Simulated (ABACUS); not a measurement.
# PrIn (Pm-3m) in ABACUS: further runs

The runs below take PrIn through single point, with PBE.

All numbers are computed with ABACUS 3.10.1; they aren't measurements. Logs are shortened: lines on timing, memory, paths and dates and some standing lists are left out, and cuts for length are marked.

## 1. The crystal as given

The structure is cubic, space group Pm-3m (No. 221). The conventional cell has a = 3.899 Å, b = 3.899 Å, c = 3.899 Å, α = 90.00°, β = 90.00°, γ = 90.00°. Pr (site symmetry m-3m) is surrounded by 8 In at 3.38 Å. In (site symmetry m-3m) has 8 Pr at 3.38 Å as nearest neighbours.

The cell comes from a database or a generator and needn't be the stable form of this composition.

## 2. Single point, PBE, collinear spin, ferromagnetic start

Input file INPUT:

```
INPUT_PARAMETERS
suffix              PrIn
calculation         scf
basis_type          pw
pseudo_dir          ./
symmetry            1
dft_functional      pbe
ecutwfc             71
pseudo_rcut         10
nspin               2
nbands              16
ks_solver           dav
smearing_method     fd
smearing_sigma      0.00367493
scf_thr             1e-08
scf_nmax            100
mixing_type         broyden
mixing_beta         0.4
cal_force           1
cal_stress          1
kpar                4
```

Input file STRU:

```
ATOMIC_SPECIES
Pr 140.9077 Pr.upf
In 114.8180 In.upf

LATTICE_CONSTANT
1.8897261246

LATTICE_VECTORS
3.8987302700 0.0000000000 0.0000000000
0.0000000000 3.8987302700 0.0000000000
0.0000000000 0.0000000000 3.8987302700

ATOMIC_POSITIONS
Direct

Pr
0.0
1
0.5000000000 0.5000000000 0.5000000000 1 1 1 mag 0

In
0.0
1
0.0000000000 0.0000000000 0.0000000000 1 1 1 mag 0
```

Input file KPT:

```
K_POINTS
0
Gamma
7 7 7 0 0 0
```

Potentials or basis: PseudoDojo NC SR 0.4.1 PBE standard, lanthanides 3+ (f in core), plane waves.

The run is started by

```
$ OMP_NUM_THREADS=1 mpirun -np 4 abacus > log
```

running log:

```text
ABACUS v3.10.1

               Atomic-orbital Based Ab-initio Computation at UStc

 ------------------------------------------------------------------------------------

 READING GENERAL INFORMATION
                           global_out_dir = OUT.PrIn/
                           global_in_card = INPUT
                               pseudo_dir = ./
                              orbital_dir =
                                    DSIZE = 4
                                    GSIZE = 1

 READING UNITCELL INFORMATION
                                    ntype = 2
                  lattice constant (Bohr) = 1.88973
              lattice constant (Angstrom) = 1

 READING ATOM TYPE 1
                               atom label = Pr
                      L=0, number of zeta = 1
                      L=1, number of zeta = 1
                      L=2, number of zeta = 1
             number of atom for this type = 1
               magnetization of element 1 = 0

 READING ATOM TYPE 2
                               atom label = In
                      L=0, number of zeta = 1
                      L=1, number of zeta = 1
                      L=2, number of zeta = 1
             number of atom for this type = 1
               magnetization of element 2 = 0
          Autoset magnetism for this atom = 1
          Autoset magnetism for this atom = 1

                        TOTAL ATOM NUMBER = 2
DIRECT COORDINATES
    atom                   x                   y                   z     mag                  vx                  vy                  vz
taud_Pr1            0.5000000000        0.5000000000        0.5000000000  1.0000        0.0000000000        0.0000000000        0.0000000000
taud_In1            0.0000000000        0.0000000000        0.0000000000  1.0000        0.0000000000        0.0000000000        0.0000000000

                          Volume (Bohr^3) = 399.914
                             Volume (A^3) = 59.261

 Lattice vectors: (Cartesian coordinate: in unit of a_0)
             +3.89873                  +0                  +0
                   +0            +3.89873                  +0
                   +0                  +0            +3.89873
 Reciprocal vectors: (Cartesian coordinate: in unit of 2 pi/a_0)
            +0.256494                  -0                  +0
                   -0           +0.256494                  -0
                   +0                  -0           +0.256494
 The esolver type has been set to : ksdft_pw

                PAO radial cut off (Bohr) = 10

 Read in pseudopotential file is Pr.upf
                     pseudopotential type = NC
          exchange-correlation functional = PBE
                 nonlocal core correction = 1
                        valence electrons = 11
                                     lmax = 3
                           number of zeta = 4
                     number of projectors = 7
                           L of projector = 0
                           L of projector = 0
                           L of projector = 1
                           L of projector = 1
                           L of projector = 2
                           L of projector = 2
                           L of projector = 3
                PAO radial cut off (Bohr) = 10

 Read in pseudopotential file is In.upf
                     pseudopotential type = NC
          exchange-correlation functional = PBE
                 nonlocal core correction = 1
                        valence electrons = 13
                                     lmax = 2
                           number of zeta = 3
                     number of projectors = 6
                           L of projector = 0
                           L of projector = 0
                           L of projector = 1
                           L of projector = 1
                           L of projector = 2
                           L of projector = 2
     initial pseudo atomic orbital number = 19
 The readin total magnetization is 2

 SETUP THE ELECTRONS NUMBER
            electron number of element Pr = 11
      total electron number of element Pr = 11
            electron number of element In = 13
      total electron number of element In = 13
            AUTOSET number of electrons:  = 24
                           occupied bands = 12
                                   NBANDS = 16
                                   NLOCAL = 18

%%%%%%%%%%%%%%%%%%%%%%%%%%%%%%%%%%%%%%%%%%%%%%%%%%%%%%%%%%%%%%%%%%%%%%%%%%%%%%%%%%%%%%%%%%%%%%%%%%%%%%%%%%
 Warning: the number of valence electrons in pseudopotential > 5 for Pr: [Xe] 4f3 6s2
 Warning: the number of valence electrons in pseudopotential > 3 for In: [Kr] 4d10 5s2 5p1
 Pseudopotentials with additional electrons can yield (more) accurate outcomes, but may be less efficient.
 If you're confident that your chosen pseudopotential is appropriate, you can safely ignore this warning.
%%%%%%%%%%%%%%%%%%%%%%%%%%%%%%%%%%%%%%%%%%%%%%%%%%%%%%%%%%%%%%%%%%%%%%%%%%%%%%%%%%%%%%%%%%%%%%%%%%%%%%%%%%

 SETUP THE PLANE WAVE BASIS
 energy cutoff for charge/potential (unit:Ry) = 284
            fft grid for charge/potential = [ 40, 40, 40 ]
                        fft grid division = [ 1, 1, 1 ]
        big fft grid for charge/potential = [ 40, 40, 40 ]
                                     nbxx = 64000
                                     nrxx = 64000

 SETUP PLANE WAVES FOR CHARGE/POTENTIAL
                    number of plane waves = 32423
                         number of sticks = 1225

 PARALLEL PW FOR CHARGE/POTENTIAL
     PROC   COLUMNS(POT)             PW
        1           1225          32423
 --------------- sum -------------------
        1           1225          32423
                            number of |g| = 328
                                  max |g| = 25.6577
                                  min |g| = 0

----------- Double Check Mixing Parameters Begin ------------
mixing_type: broyden
[... 29 lines left out ...]
Original cell was already a primitive cell.
                        ROTATION MATRICES = 48
              PURE POINT GROUP OPERATIONS = 48
                   SPACE GROUP OPERATIONS = 48
                              POINT GROUP = O_h
               POINT GROUP IN SPACE GROUP = O_h

 SETUP K-POINTS
                                    nspin = 2
                   Input type of k points = Monkhorst-Pack(Gamma)
                                   nkstot = 343
                       right hand lattice = 1
(for reciprocal lattice: )
                             BRAVAIS TYPE = 1
                     BRAVAIS LATTICE NAME = 01. Cubic P (simple)
                                    ibrav = 1
                       right hand lattice = 1
(for k-lattice: )
                             BRAVAIS TYPE = 1
                     BRAVAIS LATTICE NAME = 01. Cubic P (simple)
                                    ibrav = 1
                       right hand lattice = 1
                        ROTATION MATRICES = 48
                               nkstot_ibz = 20
K-POINTS REDUCTION ACCORDING TO SYMMETRY
     IBZ    DIRECT_X    DIRECT_Y    DIRECT_Z  WEIGHT  ibz2bz
       1  0.00000000  0.00000000  0.00000000  0.0029       0
       2  0.14285714  0.00000000  0.00000000  0.0175       1
       3  0.28571429  0.00000000  0.00000000  0.0175       2
       4  0.42857143  0.00000000  0.00000000  0.0175       3
       5  0.14285714  0.14285714  0.00000000  0.0350       8
       6  0.28571429  0.14285714  0.00000000  0.0700       9
[... 12 lines left out ...]
      19  0.42857143  0.28571429  0.42857143  0.0700     122
      20  0.42857143  0.42857143  0.42857143  0.0233     171

                               nkstot now = 20
[... K-POINTS DIRECT COORDINATES: 20 rows ...]

           k-point number in this process = 5
       minimum distributed K point number = 5
[... stars of the k points ...]
                             nks(nspin=2) = 10
                          nkstot(nspin=2) = 40

[... K-POINTS CARTESIAN COORDINATES: 10 rows ...]

[... K-POINTS DIRECT COORDINATES: 10 rows ...]

 SETUP PLANE WAVES FOR WAVE FUNCTIONS
     energy cutoff for wavefunc (unit:Ry) = 71
              fft grid for wave functions = [ 40, 40, 40 ]
                    number of plane waves = 4625
                         number of sticks = 341

 PARALLEL PW FOR WAVE FUNCTIONS
     PROC   COLUMNS(POT)             PW
        1            341           4625
 --------------- sum -------------------
        1            341           4625

 SETUP NONLOCAL PSEUDOPOTENTIALS IN PLANE WAVE BASIS
 Pr non-local projectors:
 projector 1 L=0
 projector 2 L=0
 projector 3 L=1
 projector 4 L=1
 projector 5 L=2
 projector 6 L=2
 projector 7 L=3
 In non-local projectors:
 projector 1 L=0
 projector 2 L=0
 projector 3 L=1
 projector 4 L=1
 projector 5 L=2
 projector 6 L=2
      TOTAL NUMBER OF NONLOCAL PROJECTORS = 43

 Init Non-Local PseudoPotential table :
 Init Non-Local-Pseudopotential done.

                                     npwx = 4052

 Make real space PAO into reciprocal space.
       max mesh points in Pseudopotential = 1001
     dq(describe PAO in reciprocal space) = 0.01
                                    max q = 1015

 number of pseudo atomic orbitals for Pr is 4
WARNING: norm of atomic wavefunction # 3 of atomic type Pr is 0.999628, renormalized
WARNING: norm of atomic wavefunction # 4 of atomic type Pr is 0.998422, renormalized

 number of pseudo atomic orbitals for In is 3
WARNING: norm of atomic wavefunction # 2 of atomic type In is 0.999992, renormalized
WARNING: norm of atomic wavefunction # 3 of atomic type In is 0.998067, renormalized

 -------------------------------------------
 SELF-CONSISTENT
 -------------------------------------------
                                 init_chg = atomic

 PW ALGORITHM --------------- ION=   1  ELEC=   1--------------------------------
 Notice: Threshold on eigenvalues was too large.
 hsover_error=0.24 > DRHO=0.0346206
 Origin diag ethr = 0.01
 New diag ethr = 0.000144253
          total magnetism (Bohr mag/cell) = 0.108004
       absolute magnetism (Bohr mag/cell) = 0.11117
                        nelec for spin up = 12.054
                      nelec for spin down = 11.946

 Density error is 0.0360984524393
                          Error Threshold = 0.000144252620507
----------------------------------------------------------
     Energy           Rydberg                 eV
----------------------------------------------------------
 E_KohnSham     -206.6634036092      -2811.7998571596
 E_Harris       -207.9561895132      -2829.3891117474
 E_Fermi        0.8381304923         11.4033503629
----------------------------------------------------------
[... 119 lines left out ...]
 Density error is 6.39891512961e-09
                          Error Threshold = 3.41196305061e-10
----------------------------------------------------------
     Energy           Rydberg                 eV
----------------------------------------------------------
 E_KohnSham     -206.6720186409      -2811.9170706779
 E_KS(sigma->0) -206.6718133887      -2811.9142780791
 E_Harris       -206.6718392797      -2811.9146303441
 E_band         -5.3355211924        -72.5934900166
 E_one_elec     -43.9013889961       -597.3090404620
 E_Hartree      37.2703089137        507.0885674468
 E_xc           -57.2288113117       -778.6379236057
 E_Ewald        -142.8117167425      -1943.0530888594
 E_entropy(-TS) -0.0004105043        -0.0055851976
 E_descf        0.0000000000         0.0000000000
 E_exx          0.0000000000         0.0000000000
 E_Fermi        0.8333503983         11.3383138477
----------------------------------------------------------

 charge density convergence is achieved
 final etot is -2811.9170707 eV
 EFERMI = 11.338313848 eV

 STATE ENERGY(eV) AND OCCUPATIONS    NSPIN == 2
SPIN UP :
 1/5 kpoint (Cartesian) = 0.0000 0.0000 0.0000 (3959 pws)
       1       -25.2865     0.00291545
       2       -7.07393     0.00291545
       3       -7.07393     0.00291545
       4       -7.07393     0.00291545
       5       -3.09754     0.00291545
       6       -3.09754     0.00291545
[... 8 lines left out ...]
      15        14.8816    4.87352e-34
      16        14.8816    4.87352e-34
[... 58 lines left out ...]
       3       -7.14307      0.0349854
       4       -7.06441      0.0349854
       5       -3.08529      0.0349854
       6       -3.06709      0.0349854
[... 8 lines left out ...]
      15        14.5090    1.00815e-29
      16        14.6224    1.04420e-30

SPIN DOWN :
 1/5 kpoint (Cartesian) = 0.0000 0.0000 0.0000 (3959 pws)
       1       -25.2864     0.00291545
       2       -7.07385     0.00291545
       3       -7.07385     0.00291545
       4       -7.07385     0.00291545
       5       -3.09755     0.00291545
       6       -3.09755     0.00291545
[... 8 lines left out ...]
      15        14.8817    4.86211e-34
      16        14.8817    4.86211e-34

[... levels at 4 further k points ...]

------------------------------------------------------------------------------------------
 TOTAL-FORCE (eV/Angstrom)
------------------------------------------------------------------------------------------
                       Pr1         0.0000000000         0.0000000000         0.0000000000
                       In1         0.0000000000         0.0000000000         0.0000000000
------------------------------------------------------------------------------------------

----------------------------------------------------------------
 TOTAL-STRESS (KBAR)
----------------------------------------------------------------
        -1.6812547258         0.0000000000         0.0000000000
         0.0000000000        -1.6812547258         0.0000000000
         0.0000000000         0.0000000000        -1.6812547258
----------------------------------------------------------------
 TOTAL-PRESSURE: -1.681255 KBAR

 --------------------------------------------
 !FINAL_ETOT_IS -2811.9170706778700151 eV
 --------------------------------------------
```

Wall time 9.5 s (4 MPI ranks of Intel Xeon Platinum 8488C (Sapphire Rapids), shared host); peak memory 0.48 GiB.

What came out:

| Item | Value |
| --- | --- |
| Free energy | -2811.9171 eV |
| Band gap on the k mesh | none (metal or under the smearing width) |
| Net moment | 0.00 μB per cell |
| Absolute moment | 0.00 μB per cell |

Caveat: the magnetic or orbital state may not be the lowest; all typed moments are zero, and the program then starts from 1 μB on every atom; there are fewer bands than atomic start orbitals, so a level may be missed at k points of high symmetry; spin-orbit coupling is left out, which moves the levels of the heavy elements; the 4f electrons are frozen in the core as for a trivalent ion, so they carry no moment and show no levels.

## 3. Single point, PBE, collinear spin, ferromagnetic start (atoms moved at random, drawn with an rms of 0.05 Å)

INPUT, as its differences from that of step 2:

```diff
@@ -20,2 +20,4 @@
 cal_stress          1
-kpar                4
+out_chg             1
+out_pot             2
+out_elf             1
```

STRU, as its differences from that of step 2:

```diff
@@ -18,3 +18,3 @@
 1
-0.5000000000 0.5000000000 0.5000000000 1 1 1 mag 0
+0.5043160000 0.5008440000 0.4981550000 1 1 1 mag 0
 
@@ -23,2 +23,2 @@
 1
-0.0000000000 0.0000000000 0.0000000000 1 1 1 mag 0
+0.0012810000 0.0017820000 0.0027340000 1 1 1 mag 0
```

KPT is that of step 2.

Potentials or basis: PseudoDojo NC SR 0.4.1 PBE standard, lanthanides 3+ (f in core), plane waves.

The run is started by

```
$ OMP_NUM_THREADS=1 mpirun -np 4 abacus > log
```

Wall time 77 s (4 MPI ranks of Intel Xeon Platinum 8488C (Sapphire Rapids), shared host); peak memory 0.68 GiB.

Results (log left out):

* Free energy: -2811.9165 eV
* Largest force: 0.051 eV/Å
* Band gap on the k mesh: none (metal or under the smearing width)
* Net moment: 0.00 μB per cell
* Absolute moment: 0.00 μB per cell

Forces on the atoms (eV/Å):
```
Pr  -0.028  0.009  0.042
In   0.028 -0.009 -0.042
```

Levels at points of the mesh, in eV from the Fermi level:
Spin up:
```tsv
k point	band 10	band 11	band 12	band 13	band 14	band 15
(0.00, 0.00, 0.00)	-7.35	-0.59	-0.59	3.10	3.10	3.10
```
Spin down:
```tsv
k point	band 8	band 9	band 10	band 11	band 12	band 13	band 14	band 15	band 16
(0.00, 0.00, 0.00)	-14.39	-14.39	-7.35	-0.59	-0.59	3.10	3.10	3.10	3.54
```

Caveat: the magnetic or orbital state may not be the lowest; all typed moments are zero, and the program then starts from 1 μB on every atom; there are fewer bands than atomic start orbitals, so a level may be missed at k points of high symmetry; spin-orbit coupling is left out, which moves the levels of the heavy elements; the 4f electrons are frozen in the core as for a trivalent ion, so they carry no moment and show no levels. The state reached can hang on the start; a lower one may exist.
